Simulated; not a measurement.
Crystal: SnO.

```
Sn O
1.0
     3.81370    0.00000    0.00000
     0.00000    3.81370    0.00000
     0.00000    0.00000    4.88691
Sn O
2 2
Direct
  0.50000 0.00000 0.76463
  0.00000 0.50000 0.23537
  0.00000 0.00000 0.00000
  0.50000 0.50000 0.00000
```

The cell is a database's computed one.

Base run:

| Item | Value |
| --- | --- |
| Program | unnamed code |
| Functional | PBEsol |
| Potentials or basis | all-electron LAPW, scalar-relativistic |
| Cutoff | 318 eV (chosen from the basis error) |
| Basis error allowed | 0.002 eV/atom |
| k mesh | 7 × 7 × 6 |
| Occupations | fermi-dirac, width 0.05 eV |
| Spin | no spin polarisation |

Its results: band gap on the k mesh 0.36 eV, indirect (least direct gap 1.99 eV); pressure -0.6 GPa; largest force 0.071 eV/Å.

**Question.** The run is repeated on the same cell with these changes: functional from PBEsol to r2SCAN. What comes out?

**Answer.** Band gap on the k mesh 0.50 eV, indirect (least direct gap 2.41 eV); pressure -0.4 GPa; largest force 0.131 eV/Å.

r2SCAN gives the wider gap, since meta-GGAs in the generalised Kohn-Sham scheme recover part of the derivative discontinuity.

Caveats: spin-orbit coupling is left out, which moves the levels of the heavy elements; the mesh misses the band edges, which the band path finds closer together.

Wall-clock times with 4 atoms in the input: PBEsol band structure, 26 s; r2SCAN band structure, 32 s. They ran on 2 threads of Arm Neoverse V2. Launch command: `dft run input.yaml --threads 2 --pin off --max-ram 8192MiB --backend cpu --events-out ev --progress --plain --runs-dir out`. The times give a sense of scale, and aren't a controlled comparison. The hosts were shared, and the program was a development build.
